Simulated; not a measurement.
InCl3 and its elements, a formation energy from the elements

Program: the program's Python interface.

Script `formation_incl3.py`:
```python
from collections import Counter
import warnings

import dft as az
import numpy as np

PHASES = {
    "InCl3": (
        [(9.588684, 0.0, 0.0), (-4.794342, 8.304044, 0.0), (0.0, 0.0, 3.411447)],
        [
            ("In", (2 / 3, 1 / 3, 0.25)),
            ("In", (1 / 3, 2 / 3, 0.75)),
            ("Cl", (0.781837, 0.218163, 0.75)),
            ("Cl", (0.436325, 0.218163, 0.75)),
            ("Cl", (0.781837, 0.563675, 0.75)),
            ("Cl", (0.218163, 0.781837, 0.25)),
            ("Cl", (0.563675, 0.781837, 0.25)),
            ("Cl", (0.218163, 0.436325, 0.25)),
        ],
    ),
    "In": (
        [(-1.62547, 1.62547, 2.4737), (1.62547, -1.62547, 2.4737), (1.62547, 1.62547, -2.4737)],
        [
            ("In", (0.0, 0.0, 0.0)),
        ],
    ),
    "Cl": (
        [(3.145, -2.25, 0.0), (3.145, 2.25, 0.0), (0.0, 0.0, 8.21)],
        [
            ("Cl", (0.87, 0.13, 0.1)),
            ("Cl", (0.63, 0.37, 0.6)),
            ("Cl", (0.13, 0.87, 0.9)),
            ("Cl", (0.37, 0.63, 0.4)),
        ],
    ),
}


def build(vectors, sites):
    crystal = az.Crystal(lattice=az.Lattice.of(vectors))
    for symbol, position in sites:
        crystal = crystal.atom(symbol, position)
    return crystal


def compute(name, crystal):
    calc = (
        crystal.calculation()
        .functional("PBEsol")
        .basis(470)
        .scf(tolerance=1e-09, max_iterations=150)
        .kpoints(spacing=0.3)
        .occupations("fermi_dirac", width=0.02)
        .stress()
    )
    calc = calc.relax(force_tolerance=0.02, fix_cell=["shape"])
    return calc.run()


def counts(outcome):
    return Counter(site.symbol for site in outcome.lattice.sites)

def formation_energy(outcome, mu):
    n = counts(outcome)
    return (outcome.report["energy_sigma0_ev"] - sum(k * mu[element] for element, k in n.items())) / sum(n.values())


def volume_per_atom(outcome):
    return abs(np.linalg.det(outcome.lattice.cell_ang)) / len(outcome.lattice.sites)


def main() -> None:
    warnings.simplefilter("ignore", az.DeckWarning)

    phases = {name: build(*cell) for name, cell in PHASES.items()}

    done = {}
    for name, crystal in phases.items():
        done[name] = compute(name, crystal)
        print(f"{name}: {done[name].report['energy_sigma0_ev']:.4f} eV, {len(done[name].lattice.sites)} atoms")

    references = {"In": "In", "Cl": "Cl"}
    mu = {element: done[name].report["energy_sigma0_ev"] / len(done[name].lattice.sites) for element, name in references.items()}

    target = done["InCl3"]
    heat = formation_energy(target, mu)
    n = counts(target)
    print("cell content:", dict(n), " volume", round(volume_per_atom(target), 3), "A^3/atom")
    print("formation energy", round(heat, 4), "eV/atom,", round(heat * sum(n.values()), 4), "eV per cell")
    print("bound against the elements" if heat < 0 else "unbound against the elements")


if __name__ == "__main__":
    main()
```

```console
$ python formation_incl3.py
InCl3: -17423.5802 eV, 8 atoms
In: -5525.4137 eV, 1 atoms
Cl: -4243.1886 eV, 4 atoms
cell content: {<Element.IN: 'In'>: 2, <Element.CL: 'Cl'>: 6}  volume 33.531 A^3/atom
formation energy -0.9962 eV/atom, -7.9698 eV per cell
bound against the elements
```

What to keep in mind:
- These settings explore the input space; cutoff and mesh may be short of convergence.
- For the metals among these phases the mesh is modest: differences between phases can be off by up to 40 meV an atom.
- The program warned that this SCF threshold is loose for forces or stresses.
- Atoms and volume are relaxed with the cell's shape held, which in cells of lower than cubic symmetry can hide stresses and shift volumes.
- The cells come from databases of deposited and of computed structures, and not all need be stable phases.
- The compound is the structure given, not necessarily its lowest; energies are at zero temperature, with no correction for gases. A semilocal functional's error on such energies is often 0.05 to 0.1 eV an atom, and 0.1 to 0.3 eV against gases such as O2 or F2.
- The script silences the warnings on its input, which a real study should read.
- Timing: 61 s on 1 thread of Arm Neoverse V1 (shared host), peak memory 0.62 GiB.
